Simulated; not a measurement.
**TaAl3: energy and pressure over a range of volumes**

An exercise on one series of results from a longer session: the logs are not shown, and one member is left open.

Method: DFT LDA, scalar-relativistic.

### The structure to begin with

The structure is tetragonal, space group I4/mmm (No. 139). Conventional cell: a = 3.841 Å, b = 3.841 Å, c = 8.540 Å, α = 90.00°, β = 90.00°, γ = 90.00°. Around Ta (site symmetry 4/mmm) lie 12 Al at 2.72 to 2.87 Å. Al (site symmetry 4/mmm) is surrounded by 4 Ta at 2.72 Å and 8 Al at 2.87 Å. Around Al (site symmetry -4m2) lie 8 Al at 2.72 to 2.87 Å and 4 Ta at 2.87 Å.

Structure file:

```xyz
4
Lattice="-1.9206 1.9206 4.2701 1.9206 -1.9206 4.2701 1.9206 1.9206 -4.2701" Properties=species:S:1:pos:R:3 pbc="T T T"
Ta    0.0000    0.0000    4.2701
Al    0.0000    0.0000    0.0000
Al    0.0000    1.9206    2.1351
Al    1.9206    0.0000    2.1351
```

Atoms are numbered in the order of the input: Ta1, Al2, Al3, Al4.

The first run:

Input file input.yaml:

```yaml
crystal:
  lattice:
    - [-1.894642764, 1.894642764, 4.2123888714]
    - [1.894642764, -1.894642764, 4.2123888714]
    - [1.894642764, 1.894642764, -4.2123888714]
  atoms:
    - { symbol: Ta, position: [0.5, 0.5, 0.0] }
    - { symbol: Al, position: [0.0, 0.0, 0.0] }
    - { symbol: Al, position: [0.75, 0.25, 0.5] }
    - { symbol: Al, position: [0.25, 0.75, 0.5] }
kpoints:
  mp_grid: { grid: [15, 15, 15] }
  band_path:
    path:
      - [0.0, 0.0, 0.0]
      - [0.0, 0.0, 0.5]
      - [0.25, 0.25, 0.25]
      - [0.0, 0.5, 0.0]
      - [0.0, 0.0, 0.0]
      - [0.5, 0.5, -0.5]
      - [0.3005752183, 0.6994247817, -0.3005752183]
      - [-0.3005752183, 0.3005752183, 0.3005752183]
      - [0.0, 0.0, 0.0]
    npoints: 5
scf:
  occupations: { method: fermi_dirac, width: 0.05 }
hamiltonian:
  xc: lda
  pseudopotentials: { kind: all_electron, lapw: { basis_error: 0.001 } }
output:
  forces: true
  stress: true
  eigenvalues: true
```

Launch:

```bash
dft run input.yaml --threads 1 --pin off --max-ram 4096MiB --backend cpu --events-out ev --progress --plain --runs-dir out
```

Steps of the session up to this table: Volume × 0.96, LAPW; Volume × 0.96, PAW; Volume × 0.96, crystal datasets; Volume × 0.99, LAPW; Volume × 0.99, PAW; Volume × 0.99, crystal datasets; Volume × 1.02, LAPW; Volume × 1.02, PAW; Volume × 1.02, crystal datasets; Volume × 1.06, LAPW; Volume × 1.06, PAW; Volume × 1.06, crystal datasets.

One of the session's tables, all rows but one given; the rest of the session is left out.

```
          method  volume (Å³/atom)  pressure (GPa)
            LAPW            15.121            0.62
            LAPW            15.594           -3.61
            LAPW            16.066           -7.22
            LAPW            16.696          -11.22
             PAW            15.121               ?
             PAW            15.594           -3.49
             PAW            16.066           -7.13
             PAW            16.696          -11.17
crystal datasets            15.121            0.62
crystal datasets            15.594           -3.61
crystal datasets            16.066           -7.22
crystal datasets            16.696          -11.23
```

Q: Estimate the row for PAW, 15.121 from the others.

As computed: pressure (GPa): 0.79. In the column «pressure (GPa)» it is the highest.

Limits of these values: Shape and positions are held, so a fully relaxed modulus can be lower. Warnings in the runs' records: gradients without spin orbit, crystal datasets made.

Timing: 12 timed runs behind this (inputs of 4 atoms) took 17 s to 3.3 min of wall time each (median 3 min), on one thread of Arm Neoverse V1. The hosts were shared with other jobs. The program was a development build.
